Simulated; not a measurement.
# WO3 (P4/nmm): a series of runs

One crystal, WO3, is run at these levels: PBEsol, RPBE, revPBE, BLYP, r2SCAN; tasks: band structure.

Everything below comes from runs of the program. Logs are shortened: lines on timing, memory, paths and dates and some standing lists are left out, and cuts for length are marked.

### 1 The crystal as given

The structure is tetragonal, space group P4/nmm (No. 129). The conventional cell has a = 5.303 Å, b = 5.303 Å, c = 3.935 Å, α = 90.00°, β = 90.00°, γ = 90.00°. W (site symmetry 4mm) has 5 O at 1.73 to 1.89 Å as nearest neighbours. O (site symmetry 4mm) has 1 W at 1.73 Å as nearest neighbours. O (site symmetry 2/m) has 2 W at 1.89 Å as nearest neighbours.

### 2 Band structure, PBEsol

File input.yaml:

```yaml
crystal:
  lattice:
    - [5.3031, 0.0, 0.0]
    - [0.0, 5.3031, 0.0]
    - [0.0, 0.0, 3.9348]
  atoms:
    - { symbol: W, position: [0.0, 0.5, 0.0664] }
    - { symbol: W, position: [0.5, 0.0, 0.9336] }
    - { symbol: O, position: [0.0, 0.5, 0.506] }
    - { symbol: O, position: [0.5, 0.0, 0.494] }
    - { symbol: O, position: [0.25, 0.25, 0.0] }
    - { symbol: O, position: [0.75, 0.25, 0.0] }
    - { symbol: O, position: [0.75, 0.75, 0.0] }
    - { symbol: O, position: [0.25, 0.75, 0.0] }
hamiltonian:
  xc: pbesol
  pseudopotentials: { kind: paw }
kpoints:
  mp_grid: { grid: [4, 4, 5] }
  band_path:
    path:
      - [[0.0, 0.0, 0.0], [0.0, 0.5, 0.0], [0.5, 0.5, 0.0], [0.0, 0.0, 0.0], [0.0, 0.0, 0.5], [0.0, 0.5, 0.5], [0.5, 0.5, 0.5], [0.0, 0.0, 0.5]]
      - [[0.0, 0.5, 0.0], [0.0, 0.5, 0.5]]
      - [[0.5, 0.5, 0.0], [0.5, 0.5, 0.5]]
    npoints: 10
scf:
  occupations: { method: fermi_dirac, width: 0.05 }
  n_extra_bands: 20
output:
  forces: true
  stress: true
  eigenvalues: true
  fatbands: true
```

Potentials or basis: built-in PAW.

Run with:

```sh
$ dft run input.yaml --threads 4 --pin off --max-ram 11264MiB --backend cpu --events-out ev --progress --plain --runs-dir out
```

The log of the run:

```text
Warning: RAYON_NUM_THREADS=4 ignored (pool sized by the plan → 4); use --threads N
scf.n_extra_bands = 20 over 32 filled bands (N_el = 64.0): the run solves 52 bands
Engine: dft, aarch64-unknown-linux-gnu
Pseudopotentials: kind: paw
Pseudopotential: W, paw, valence charge 14, recommended cutoff 420 eV (normal), W.paw
Pseudopotential: O, paw, valence charge 6, recommended cutoff 420 eV (normal), O.paw
Functional definition: PBEsol
  exchange = pbesol_x
  correlation = pbesol_c
Crystal: 8 atoms, lattice volume = 110.658 Å³
Basis set: ecut = 420 eV, 2141 PW (Γ), exchange–correlation on 72×72×54 points (8 copies of the dense FFT grid, shifted against one another)
Bands: 52, of which v1, the nominal top of the filled ones, is band 32 counted from 1 (31 counted from 0)
Symmetry: 16 space group operations
Space group: P4/nmm (ITA 129), of the structure as read, at distance tolerance 4.8e-5 Å
k-points: 18 of 80
Non-local potential: W, projectors of the file, l = 0: 3, l = 1: 2, l = 2: 2, l = 3: 1
Non-local potential: O, projectors of the file, l = 0: 2, l = 1: 2, l = 2: 1
PAW form: soft (Blöchl's): semilocal exchange-correlation on the pseudo side does not see the compensation charge
PAW frozen core: W, regenerated for the run's functional, and the local potential with it (the file was generated under x = pbe(κ = 0.804, μ = 0.2195149727645171), c = pbe(β = 0.06672455060314922))
PAW frozen core: O, regenerated for the run's functional, and the local potential with it (the file was generated under x = pbe(κ = 0.804, μ = 0.2195149727645171), c = pbe(β = 0.06672455060314922))
PAW one-centre angular grid: W, 590 points (default); XC on 64 Gauss nodes
PAW one-centre angular grid: O, 110 points (default); XC on 64 Gauss nodes
Initial density: superposition of atomic densities (neutral atoms: chi_scale 0, normalization atom), corrected by the library's trained network
Initial wavefunctions: pseudopotential atomic-orbital guess
Functional: x = pbesol(κ = 0.804, μ = 0.12345679012345678), c = pbesol(β = 0.046)
SCF iter   1: F=—  HF=-23880.458870 eV  |F-HF|=—  |Δ(HF+E_count)|=         —  Δρ=1.68e-2  dr2=2.73e-1  ethr=1.77e-3  ⟨swp⟩=6.0  Hψ=4093  notcnv=0  defer=46
preconditioner: auto → Resta (q_TF=auto, 2.490 Å⁻¹)  ε∞=3.3  [insulator: Δε(μ)=0.318 eV  Ē_g=16.176 eV  σ=0.050 eV  W_gap=0.92  n_scr=30 (ndim 8)  ℏωp=24.5 eV  f_vac=0.199  D(μ)=0.18/eV (n_scr^D=0)  ε∞_Penn≈3.3]
SCF iter   2: F=—  HF=-23880.412064 eV  |F-HF|=—  |Δ(HF+E_count)|=   4.68e-2  Δρ=7.11e-3  dr2=5.40e-2  ethr=4.27e-4  ⟨swp⟩=2.4  Hψ=1517  notcnv=0  defer=229
SCF iter   3: F=—  HF=-23880.400900 eV  |F-HF|=—  |Δ(HF+E_count)|=   1.12e-2  Δρ=1.56e-3  dr2=1.56e-3  ethr=8.43e-5  ⟨swp⟩=2.0  Hψ=1162  notcnv=0  defer=229
SCF iter   4: F=—  HF=-23880.401134 eV  |F-HF|=—  |Δ(HF+E_count)|=   2.34e-4  Δρ=7.90e-4  dr2=6.26e-4  ethr=2.44e-6  ⟨swp⟩=2.1  Hψ=1262  notcnv=0  defer=229
SCF iter   5: F=—  HF=-23880.401021 eV  |F-HF|=—  |Δ(HF+E_count)|=   1.13e-4  Δρ=1.80e-4  dr2=2.50e-5  ethr=9.79e-7  ⟨swp⟩=2.0  Hψ=1014  notcnv=0  defer=229
SCF iter   6: F=—  HF=-23880.400464 eV  |F-HF|=—  |Δ(HF+E_count)|=   5.57e-4  Δρ=6.13e-5  dr2=5.28e-6  ethr=3.91e-8  ⟨swp⟩=2.0  Hψ=1178  notcnv=0  defer=229
SCF iter   7: F=—  HF=-23880.400463 eV  |F-HF|=—  |Δ(HF+E_count)|=   1.04e-6  Δρ=1.73e-5  dr2=3.98e-7  ethr=8.25e-9  ⟨swp⟩=2.4  Hψ=956  notcnv=0  defer=229
SCF iter   8: F=-23880.400463 eV  HF=-23880.400463 eV  |F-HF|=1.40e-8  |Δ(HF+E_count)|=   1.72e-7  Δρ=2.22e-6  dr2=8.62e-9  ethr=1.56e-10  ⟨swp⟩=11.1  Hψ=4710  notcnv=0
SCF 1 converged in 8 iterations: F = -23880.400463 eV  dr2 = 8.62e-9
NSCF: frozen V_eff on 93 k-points
SCF converged after 8 iterations
Free energy (F): -23880.400463 eV
Harris-Foulkes:  -23880.400463 eV  (|F-HF|=1.40e-8)
Internal energy: -23880.400192 eV  (E = F + TS)
E sigma→0 (E₀):  -23880.400328 eV
Entropy (-TS):   -0.000271 eV (-0.034 meV/atom)
Fermi energy:    6.372201 eV
--- Per-component energies (eV) ---
  E_band       = -706.743088
  E_kinetic    = 1939.754917
  E_local      = -5466.657969  (includes V_loc(G=0)·N_el)
  E_nonlocal   = 290.935316
  E_hartree    = 2011.928540
  E_xc         = -960.630257
  E_vxc        = -1028.574408  (∫ρ·V_xc dr)
  E_paw        = -17784.686653  (= ΣΔE_a)
  E_vpaw       = -466.072827  (= ΣTr[D̂ρ^β])
  E_aug_tail   = 0.014750  (compensation charges beyond the density's cutoff)
  E_ewald      = -3911.714148
  E_core_change = 0.655312  (= ΣΔE_core)
  E_smearing   = -0.000271  (= −TS)
  E_closure    = 0.000000  (closes the sum)
  Σ components = -23880.400463   (vs F -23880.400463, Δ=0.00e0)
--- Forces (eV/Å), atoms counted from 1 ---
  atom   1  W      0.00000000     0.00000000    -0.71056473
  atom   2  W      0.00000000     0.00000000     0.71056473
  atom   3  O      0.00000000     0.00000000     0.88361765
  atom   4  O      0.00000000     0.00000000    -0.88361765
  atom   5  O      0.00000000     0.00000000     0.00000000
  atom   6  O      0.00000000     0.00000000     0.00000000
  atom   7  O      0.00000000    -0.00000000    -0.00000000
  atom   8  O      0.00000000     0.00000000     0.00000000
  max |Σ_I F_I| component: 1.02e-28 eV/Å
--- Stress (GPa, compression-positive) ---
        1.292439       0.000000       0.000000
        0.000000       1.292439       0.000000
        0.000000       0.000000       5.058287
  P = ⅓ Tr σ = 2.5477 GPa (25.477 kbar)
--- Band table (eV; the first three rows and the last of 18) ---
  k-point 0: bands = ["-68.5446", "-68.5442", "-32.9669", "-32.9623", "-32.8770", "-32.8770", "-32.8027", "-32.8027", "-12.4015", "-11.6690", "-11.5528", "-11.4573", "-10.3194", "-10.3194", "-1.1434", "-0.8441", "0.3643", "1.9285", "1.9285", "2.7871", "3.0812", "3.0812", "3.1697", "3.1697", "3.4688", "4.4263", "4.4263", "4.5019", "4.8396", "4.9305", "4.9305", "6.0801", "6.6523", "7.6699", "7.6699", "11.0387", "11.1029", "11.1029", "11.5471", "11.6818", "12.4648", "12.8771", "16.5942", "18.2112", "18.2112", "18.5327", "19.8449", "20.0072", "20.0701", "20.1741", "20.6244", "22.8198"]
  k-point 1: bands = ["-68.5446", "-68.5441", "-32.9835", "-32.9786", "-32.8761", "-32.8761", "-32.8019", "-32.8019", "-12.2770", "-11.5472", "-11.3311", "-11.2380", "-10.3130", "-10.3130", "-1.1425", "-0.8450", "0.3927", "1.2021", "1.2021", "1.4626", "1.9648", "2.8890", "2.8890", "3.3242", "3.3242", "4.1070", "4.7582", "4.8373", "4.8373", "4.9438", "4.9438", "6.0831", "6.6577", "8.5342", "8.5342", "11.2630", "11.2630", "11.5445", "11.6813", "12.3969", "13.3324", "14.6620", "15.9680", "18.5068", "18.5381", "18.5381", "18.6619", "20.3667", "20.5622", "20.6051", "21.0243", "22.6062"]
  k-point 2: bands = ["-68.5445", "-68.5440", "-33.0101", "-33.0048", "-32.8745", "-32.8745", "-32.8006", "-32.8006", "-12.1472", "-11.5381", "-10.7461", "-10.6837", "-10.3024", "-10.3024", "-1.1417", "-0.8760", "-0.3273", "-0.0982", "0.4391", "0.5254", "0.5254", "2.4770", "2.4770", "3.2932", "3.2932", "3.7969", "4.6312", "4.9224", "4.9224", "5.6117", "5.6117", "6.0868", "6.6656", "9.7882", "9.7882", "11.5398", "11.6793", "11.6827", "11.6827", "13.7295", "14.9678", "15.2214", "16.9132", "17.6084", "18.4897", "19.3651", "19.3651", "20.9270", "20.9347", "21.2908", "21.2908", "21.4281"]
  k-point 17: bands = ["-68.5443", "-68.5443", "-33.0074", "-33.0074", "-32.8791", "-32.8791", "-32.7965", "-32.7965", "-11.8191", "-11.8191", "-10.7109", "-10.7109", "-10.3451", "-10.3451", "-1.0225", "-1.0225", "-0.2235", "-0.2235", "0.4636", "0.4636", "2.4405", "2.4405", "2.5248", "2.5248", "3.7012", "3.7012", "4.0290", "4.0290", "4.2540", "4.2540", "5.5864", "5.5864", "9.8253", "9.8253", "10.1788", "10.1788", "11.6673", "11.6673", "12.9349", "12.9349", "16.2943", "16.2943", "17.1597", "17.1597", "18.2847", "18.2847", "18.6338", "18.6338", "20.9881", "20.9881", "21.3122", "21.3122"]
```

It took 6.4 s on 4 threads of Arm Neoverse V2, shared host; peak memory 0.54 GiB.

What came out:

```
Free energy             : -23880.4005 eV
Pressure                : 2.5 GPa
Largest force           : 0.884 eV/Å
Band gap on the k mesh  : 0.57 eV, indirect (least direct gap 0.57 eV)
Band gap along the path : 0.56 eV, indirect (least direct gap 0.57 eV)
```

Forces on the atoms (eV/Å):
```
W    0.000  0.000 -0.711
W    0.000  0.000  0.711
O    0.000  0.000  0.884
O    0.000  0.000 -0.884
O    0.000  0.000  0.000
O    0.000  0.000  0.000
O    0.000  0.000  0.000
O    0.000  0.000  0.000
```

Stress tensor (GPa, compression positive):
```
1.29 0.00 0.00
0.00 1.29 0.00
0.00 0.00 5.06
```

Levels at the corners of the path, in eV from the valence-band top:
| point | band 29 | band 30 | band 31 | band 32 | band 33 | band 34 | band 35 | band 36 |
| --- | --- | --- | --- | --- | --- | --- | --- | --- |
| Γ | -1.25 | -1.16 | -1.16 | -0.01 | 0.56 | 1.58 | 1.58 | 4.95 |
| X | -2.01 | -2.01 | -0.82 | -0.82 | 3.16 | 3.16 | 3.50 | 3.50 |
| M | -1.65 | -1.65 | -1.48 | -1.48 | 1.73 | 1.73 | 4.10 | 4.10 |
| Γ | -1.25 | -1.16 | -1.16 | -0.01 | 0.56 | 1.58 | 1.58 | 4.95 |
| Z | -1.16 | -0.36 | -0.36 | 0.00 | 0.58 | 3.91 | 3.91 | 5.45 |
| R | -0.89 | -0.89 | -0.67 | -0.67 | 3.43 | 3.43 | 4.57 | 4.57 |
| A | -1.86 | -1.86 | -0.39 | -0.39 | 3.94 | 3.94 | 4.09 | 4.09 |
| Z | -1.16 | -0.36 | -0.36 | 0.00 | 0.58 | 3.91 | 3.91 | 5.45 |
| X | -2.01 | -2.01 | -0.82 | -0.82 | 3.16 | 3.16 | 3.50 | 3.50 |
| R | -0.89 | -0.89 | -0.67 | -0.67 | 3.43 | 3.43 | 4.57 | 4.57 |
| M | -1.65 | -1.65 | -1.48 | -1.48 | 1.73 | 1.73 | 4.10 | 4.10 |
| A | -1.86 | -1.86 | -0.39 | -0.39 | 3.94 | 3.94 | 4.09 | 4.09 |

Caveat: the pressure holds a Pulay correction of +0.7 GPa for the finite cutoff; spin-orbit coupling is left out, which moves the levels of the heavy elements; the cell was measured hot, at 1200 K; the PAW data sets come from PBE, with cores solved anew for the run's functional, which leaves a small shift of forces and pressure.

### 3 Band structure, RPBE

Edit input.yaml of step 2 so:

```diff
@@ -15,3 +15,3 @@
 hamiltonian:
-  xc: pbesol
+  xc: rpbe
   pseudopotentials: { kind: paw }
@@ -32,2 +32,6 @@
   eigenvalues: true
-  fatbands: true
+  fatbands: false
+  write_density: true
+  write_potential: true
+  elf: true
+  volumetric_format: npy
```

Potentials or basis: built-in PAW.

Run with:

```sh
$ dft run input.yaml --threads 4 --pin off --max-ram 11264MiB --backend cpu --events-out ev --progress --plain --runs-dir out
```

The log of the run:

```text
Warning: RAYON_NUM_THREADS=4 ignored (pool sized by the plan → 4); use --threads N
scf.n_extra_bands = 20 over 32 filled bands (N_el = 64.0): the run solves 52 bands
[... 4 set-up lines as earlier in the session ...]
Functional definition: RPBE
  parameter kappa = 0.804
[... 59 lines left out ...]
  atom   5  O      0.00000000    -0.00000000     0.00000000
  atom   6  O     -0.00000000     0.00000000     0.00000000
  atom   7  O     -0.00000000    -0.00000000     0.00000000
  atom   8  O      0.00000000     0.00000000     0.00000000
  max |Σ_I F_I| component: 7.34e-29 eV/Å
--- Stress (GPa, compression-positive) ---
        9.869670       0.000000       0.000000
        0.000000       9.869670       0.000000
        0.000000       0.000000      13.547255
  P = ⅓ Tr σ = 11.0955 GPa (110.955 kbar)
--- Band table (eV; the first three rows and the last of 18) ---
  k-point 0: bands = ["-68.3809", "-68.3804", "-32.7829", "-32.7785", "-32.6902", "-32.6902", "-32.6149", "-32.6149", "-12.2861", "-11.5938", "-11.4777", "-11.3902", "-10.2639", "-10.2639", "-0.8483", "-0.5176", "0.7302", "2.2482", "2.2482", "3.0925", "3.3797", "3.3797", "3.4718", "3.4718", "3.7273", "4.6975", "4.6975", "4.7605", "5.1083", "5.2020", "5.2020", "6.3327", "7.0240", "8.0291", "8.0291", "11.3623", "11.3966", "11.3966", "11.8472", "11.9337", "13.0777", "13.1975", "17.2233", "18.8178", "18.8388", "18.8388", "20.4599", "20.7169", "20.7442", "20.8225", "21.1567", "23.4332"]
  k-point 1: bands = ["-68.3809", "-68.3804", "-32.7996", "-32.7949", "-32.6893", "-32.6893", "-32.6142", "-32.6142", "-12.1656", "-11.4725", "-11.2641", "-11.1750", "-10.2581", "-10.2581", "-0.8474", "-0.5198", "0.7570", "1.5362", "1.5362", "1.7650", "2.2521", "3.1915", "3.1915", "3.6185", "3.6185", "4.3896", "5.0325", "5.1051", "5.1051", "5.2164", "5.2164", "6.3355", "7.0294", "8.8675", "8.8675", "11.5610", "11.5610", "11.8448", "11.9333", "12.7700", "13.8804", "14.9777", "16.6006", "18.7986", "19.1598", "19.1598", "19.2916", "20.9899", "21.2427", "21.3341", "21.5321", "23.2106"]
  k-point 2: bands = ["-68.3808", "-68.3803", "-32.8263", "-32.8212", "-32.6878", "-32.6878", "-32.6129", "-32.6129", "-12.0427", "-11.4641", "-10.6941", "-10.6360", "-10.2485", "-10.2485", "-0.8465", "-0.5622", "-0.0025", "0.2222", "0.8007", "0.8703", "0.8703", "2.7875", "2.7875", "3.5883", "3.5883", "4.1026", "4.9140", "5.1938", "5.1938", "5.8614", "5.8614", "6.3391", "7.0373", "10.0893", "10.0893", "11.8404", "11.9316", "11.9768", "11.9768", "14.1224", "15.5160", "15.8600", "17.3994", "18.0515", "18.7838", "19.9640", "19.9640", "21.4252", "21.6448", "21.9457", "21.9457", "22.0384"]
  k-point 17: bands = ["-68.3805", "-68.3805", "-32.8237", "-32.8237", "-32.6922", "-32.6922", "-32.6089", "-32.6089", "-11.7314", "-11.7314", "-10.6614", "-10.6614", "-10.2875", "-10.2875", "-0.7155", "-0.7155", "0.0946", "0.0946", "0.8143", "0.8143", "2.7693", "2.7693", "2.8322", "2.8322", "3.9858", "3.9858", "4.3384", "4.3384", "4.5454", "4.5454", "5.8363", "5.8363", "10.1267", "10.1267", "10.4778", "10.4778", "11.9623", "11.9623", "13.2219", "13.2219", "16.9170", "16.9170", "17.5441", "17.5441", "18.8170", "18.8170", "19.2751", "19.2751", "21.6079", "21.6079", "21.8485", "21.8485"]
```

rho_z.tsv:

```text
# z_ang	rho[e/angstrom^3]
# format = dft-planar-average/11
# lattice	5.303100000	0.000000000	0.000000000
# lattice	0.000000000	5.303100000	0.000000000
# lattice	0.000000000	0.000000000	3.934800000
# sites	8
# site	74	0.000000000	2.651550000	0.261270720
# site	74	2.651550000	0.000000000	3.673529280
# site	8	0.000000000	2.651550000	1.991008800
# site	8	2.651550000	0.000000000	1.943791200
# site	8	1.325775000	1.325775000	0.000000000
# site	8	3.977325000	1.325775000	0.000000000
# site	8	3.977325000	3.977325000	0.000000000
# site	8	1.325775000	3.977325000	0.000000000
0.000000	1.604055e0
0.145733	1.506063e0
0.291467	1.249137e0
0.437200	9.298689e-1
0.582933	6.441169e-1
0.728667	4.271417e-1
[... 19 lines left out ...]
3.643333	1.249137e0
3.789067	1.506063e0
```

It took 4.5 s on 4 threads of Arm Neoverse V2, shared host; peak memory 0.57 GiB.

Results:

* Free energy: -24212.8183 eV
* Pressure: 11.1 GPa
* Largest force: 1.057 eV/Å
* Band gap on the k mesh: 0.68 eV, indirect (least direct gap 0.69 eV)
* Band gap along the path: 0.68 eV, indirect (least direct gap 0.69 eV)

Forces in eV/Å, atoms in the order of the input:
```
W    0.000  0.000 -0.685
W    0.000  0.000  0.685
O    0.000  0.000  1.057
O    0.000  0.000 -1.057
O    0.000  0.000  0.000
O    0.000  0.000  0.000
O    0.000  0.000  0.000
O    0.000  0.000  0.000
```

Levels at the corners of the path, in eV from the valence-band top:
```
point  band 30  band 31  band 32  band 33  band 34  band 35
    Γ    -1.14    -1.14    -0.01     0.68     1.69     1.69
    X    -1.98    -0.80    -0.80     3.24     3.24     3.56
    M    -1.63    -1.47    -1.47     1.83     1.83     4.14
    Γ    -1.14    -1.14    -0.01     0.68     1.69     1.69
    Z    -0.37    -0.37     0.00     0.70     3.95     3.95
    R    -0.87    -0.66    -0.66     3.51     3.51     4.63
    A    -1.82    -0.40    -0.40     3.98     3.98     4.14
    Z    -0.37    -0.37     0.00     0.70     3.95     3.95
    X    -1.98    -0.80    -0.80     3.24     3.24     3.56
    R    -0.87    -0.66    -0.66     3.51     3.51     4.63
    M    -1.63    -1.47    -1.47     1.83     1.83     4.14
    A    -1.82    -0.40    -0.40     3.98     3.98     4.14
```

Caveat: the pressure holds a Pulay correction of +0.6 GPa for the finite cutoff; spin-orbit coupling is left out, which moves the levels of the heavy elements; the cell was measured hot, at 1200 K; the PAW data sets come from PBE, with cores solved anew for the run's functional, which leaves a small shift of forces and pressure; forces of over 1 eV/Å show positions far from the minimum, so gaps and moduli don't describe the material at rest.

### 4 Band structure, revPBE

Edit input.yaml of step 3 so:

```diff
@@ -15,3 +15,3 @@
 hamiltonian:
-  xc: rpbe
+  xc: revpbe
   pseudopotentials: { kind: paw }
@@ -33,5 +33 @@
   fatbands: false
-  write_density: true
-  write_potential: true
-  elf: true
-  volumetric_format: npy
```

Run with:

```sh
$ dft run input.yaml --threads 4 --pin off --max-ram 11264MiB --backend cpu --events-out ev --progress --plain --runs-dir out
```

Wall time 4.4 s (4 threads of Arm Neoverse V2, shared host); peak memory 0.54 GiB.

It converged, with:

* Free energy: -24202.5106 eV
* Pressure: 10.2 GPa
* Largest force: 1.048 eV/Å
* Band gap on the k mesh: 0.67 eV, indirect (least direct gap 0.68 eV)
* Band gap along the path: 0.67 eV, indirect (least direct gap 0.68 eV)

Forces on the atoms (eV/Å):
```
W    0.000  0.000 -0.700
W    0.000  0.000  0.700
O    0.000  0.000  1.048
O    0.000  0.000 -1.048
O    0.000  0.000  0.000
O    0.000  0.000  0.000
O    0.000  0.000  0.000
O    0.000  0.000  0.000
```

Stress tensor (GPa, compression positive):
```
 9.01  0.00  0.00
 0.00  9.01  0.00
 0.00  0.00 12.68
```

Levels at the corners of the path, in eV from the valence-band top:
```csv
point,band 29,band 30,band 31,band 32,band 33,band 34,band 35,band 36
Γ,-1.23,-1.14,-1.14,-0.01,0.67,1.68,1.68,5.02
X,-1.98,-1.98,-0.80,-0.80,3.23,3.23,3.55,3.55
M,-1.63,-1.63,-1.47,-1.47,1.82,1.82,4.14,4.14
Γ,-1.23,-1.14,-1.14,-0.01,0.67,1.68,1.68,5.02
Z,-1.15,-0.37,-0.37,0.00,0.69,3.95,3.95,5.49
R,-0.88,-0.88,-0.66,-0.66,3.50,3.50,4.62,4.62
A,-1.83,-1.83,-0.40,-0.40,3.98,3.98,4.13,4.13
Z,-1.15,-0.37,-0.37,0.00,0.69,3.95,3.95,5.49
X,-1.98,-1.98,-0.80,-0.80,3.23,3.23,3.55,3.55
R,-0.88,-0.88,-0.66,-0.66,3.50,3.50,4.62,4.62
M,-1.63,-1.63,-1.47,-1.47,1.82,1.82,4.14,4.14
A,-1.83,-1.83,-0.40,-0.40,3.98,3.98,4.13,4.13
```

Caveat: the pressure holds a Pulay correction of +0.6 GPa for the finite cutoff; spin-orbit coupling is left out, which moves the levels of the heavy elements; the cell was measured hot, at 1200 K; the PAW data sets come from PBE, with cores solved anew for the run's functional, which leaves a small shift of forces and pressure; forces of over 1 eV/Å show positions far from the minimum, so gaps and moduli don't describe the material at rest.

(Part 1 of 2 ends here.)
